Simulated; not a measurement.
LaGe3Ir: In on a Ge site

All numbers are calculated (r2SCAN, no spin polarisation, no spin-orbit coupling; PAW set soft_2, 500 eV, k-mesh 3×3×3), not measured.

The relaxed host crystal (no gap at this level of theory):

```xyz
5
Lattice="-2.2266 2.2266 5.0413 2.2266 -2.2266 5.0413 2.2266 2.2266 -5.0413" Properties=species:S:1:pos:R:3 pbc="T T T"
Ge    2.2266    0.0000    3.4519
Ge    0.0000    2.2266    3.4519
Ge    0.0000    0.0000    0.0022
Ir    0.0000    0.0000    2.4097
La    0.0000    0.0000    5.8388
```

Supercell of 25 atoms, rows of the matrix [[0,-1,-2],[1,-1,1],[-2,0,-1]] times the cell vectors; In on a Ge site at (0.342, 0.842, 0.500) in fractions of the cell above. Atoms are relaxed at the host's cell, from a start shaken by 0.05 Å near the defect.

Question: How does the lattice relax around the defect?

Answer: Distances from the In atom (Å), by shell of the perfect crystal:

| shell | perfect crystal | relaxed, charge 0 |
| --- | --- | --- |
| 2 Ir | 2.46 | 2.61 |
| 2 Ge | 2.74 | 2.78 |
| 4 Ge | 3.15 | 3.13 |
| 2 La | 3.26 | 3.34 |

```json
{"charge": "0", "gap of the cell on the mesh (eV)": "0.00"}
```

Formation energy of the neutral defect: 0.39 eV, taking atoms from and to the elements' standard states (no corrections for gases), so it belongs to those chemical potentials alone.

Caveats: small supercell, so energies and levels can be off by tenths of an eV; one random start near the defect, so other minima are possible.

Wall times, where recorded: r2SCAN single point (25 atoms), 26 s; r2SCAN cell relaxation (5 atoms), 51 s; r2SCAN relaxation (25 atoms), 6.2 min. They ran on 8 threads of Arm Neoverse V1. Launch command: `dft run input.yaml --threads 8 --pin off --max-ram 14336MiB --backend cpu --events-out ev --progress --plain --runs-dir out`. Each time covers all that its run computed. The machines were shared, so the times are rough. The program was a development build.
